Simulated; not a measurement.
Which start gave this state of SiNi₂O₄?

We look at SiNi₂O₄: an experimental structure (space group Fd-3m), with 14 atoms per cell. Sizeable forces remain on the atoms, so the positions aren't those of the computed minimum. Source: COD entry 9005831, which need not be the ambient phase.

```xyz
14
Lattice="0.0000 4.0430 4.0430 4.0430 0.0000 4.0430 4.0430 4.0430 0.0000" Properties=species:S:1:pos:R:3 pbc="T T T"
Ni    1.0108    1.0108    1.0108
Ni    1.0108    3.0322    3.0322
Ni    3.0323    3.0323    1.0108
Ni    3.0322    1.0108    3.0323
Si    4.0430    4.0430    4.0430
Si    6.0645    6.0645    6.0645
O     7.0146    7.0146    7.0146
O     3.0929    4.9931    4.9931
O     5.1144    5.1144    7.0146
O     4.9931    3.0929    4.9931
O     7.0146    5.1144    5.1144
O     3.0929    3.0929    3.0929
O     5.1144    7.0146    5.1144
O     4.9931    4.9931    3.0929
```

Numbers behind element symbols give the atom's place in this list.

Computed with DFT, PBE+U, PAW, plane waves, scalar-relativistic in a development build ahead of 0.2.0.

* Hubbard term (Dudarev form): U − J = 6.2 eV on Ni d, on Löwdin-orthonormalised all-electron atomic orbitals
* Plane-wave cutoff: 420 eV
* k-point mesh: 3×3×3 (Γ-centred)
* Occupations: Fermi–Dirac smearing, 0.05 eV
* Valence electrons: 128

Site moments are integrals over atomic spheres and don't add up to the total.

A static U favours moments and orbital order; the result depends on U and need not be the measured state.

Plain SCF: the run stops at the first self-consistent solution. The default search lets the program follow hints of a lower state (another filling of open shells, a soft direction), where it sees any. With a search on, the program may also reshape the start on open shells. Ends within 0.2 meV/atom and 0.1 μB count as one state.

One run gave this history:

```json
{"iteration": "1", "Harris–Foulkes energy + 29194 (eV)": "0.2931", "largest residual (eV)": "2.37e+02", "M (μB)": "0.00", "absolute moment (μB)": "0.64"}
{"iteration": "2", "Harris–Foulkes energy + 29194 (eV)": "33.3330", "largest residual (eV)": "1.58e+01", "M (μB)": "0.00", "absolute moment (μB)": "5.56"}
{"iteration": "3", "Harris–Foulkes energy + 29194 (eV)": "34.3342", "largest residual (eV)": "8.01e+00", "M (μB)": "0.00", "absolute moment (μB)": "6.92"}
{"iteration": "4", "Harris–Foulkes energy + 29194 (eV)": "33.0514", "largest residual (eV)": "2.26e+00", "M (μB)": "0.00", "absolute moment (μB)": "7.11"}
{"iteration": "5", "Harris–Foulkes energy + 29194 (eV)": "31.2363", "largest residual (eV)": "7.85e-01", "M (μB)": "0.00", "absolute moment (μB)": "7.52"}
{"iteration": "6", "Harris–Foulkes energy + 29194 (eV)": "29.7946", "largest residual (eV)": "5.06e-01", "M (μB)": "0.00", "absolute moment (μB)": "7.61"}
{"iteration": "8", "Harris–Foulkes energy + 29194 (eV)": "27.8616", "largest residual (eV)": "1.03e-01", "M (μB)": "0.00", "absolute moment (μB)": "7.67"}
{"iteration": "9", "Harris–Foulkes energy + 29194 (eV)": "26.8804", "largest residual (eV)": "1.12e-01", "M (μB)": "0.00", "absolute moment (μB)": "7.78"}
{"iteration": "10", "Harris–Foulkes energy + 29194 (eV)": "26.9012", "largest residual (eV)": "2.01e-02", "M (μB)": "0.00", "absolute moment (μB)": "7.76"}
{"iteration": "11", "Harris–Foulkes energy + 29194 (eV)": "26.9031", "largest residual (eV)": "5.60e-03", "M (μB)": "0.00", "absolute moment (μB)": "7.75"}
{"iteration": "13", "Harris–Foulkes energy + 29194 (eV)": "26.9029", "largest residual (eV)": "1.02e-04", "M (μB)": "0.00", "absolute moment (μB)": "7.75"}
{"iteration": "14", "Harris–Foulkes energy + 29194 (eV)": "26.9028", "largest residual (eV)": "2.40e-05", "M (μB)": "0.00", "absolute moment (μB)": "7.75"}
{"iteration": "15", "Harris–Foulkes energy + 29194 (eV)": "26.9028", "largest residual (eV)": "1.91e-06", "M (μB)": "0.00", "absolute moment (μB)": "7.75"}
{"iteration": "17", "Harris–Foulkes energy + 29194 (eV)": "26.9028", "largest residual (eV)": "1.54e-08", "M (μB)": "0.00", "absolute moment (μB)": "7.75"}
{"iteration": "18", "Harris–Foulkes energy + 29194 (eV)": "26.9028", "largest residual (eV)": "6.69e-08", "M (μB)": "0.00", "absolute moment (μB)": "7.75"}
```

It ended antiferromagnetic, site moments Ni1 1.72, Ni2 -1.72, Ni3 1.72, Ni4 -1.72 μB, total 0.00 μB per cell, a gap of 3.57 eV on the k-mesh.

Task: These set-ups ended in different states. Which one gave the run above?
A. a moment on one site alone, plain SCF [Ni4 2.00 μB]
B. opposed moments +---, default search for lower states [Ni1 2.00, Ni2 -2.00, Ni3 -2.00, Ni4 -2.00 μB]
C. parallel moments, plain SCF [Ni1 2.00, Ni2 2.00, Ni3 2.00, Ni4 2.00 μB]
D. usual moments times 0.5, signs +-+-, plain SCF [Ni1 1.00, Ni2 -1.00, Ni3 1.00, Ni4 -1.00 μB]

Result: D. The others ended as follows, with energies against this run: “a moment on one site alone, plain SCF” magnetic with very unequal moments on like atoms, +138 meV/atom; “opposed moments +---, default search for lower states” ferrimagnetic, -0.3 meV/atom; “parallel moments, plain SCF” ferromagnetic, -1.4 meV/atom.

Time and hardware: 4 timed runs behind this (inputs of 14 atoms) took 6.5 to 12 s of wall time each, on 4 threads of Arm Neoverse V1. Launch command: `dft run input.yaml --threads 4 --pin off --max-ram 9216MiB --backend cpu --events-out ev --progress --plain --runs-dir out`. The hosts were shared with other jobs.
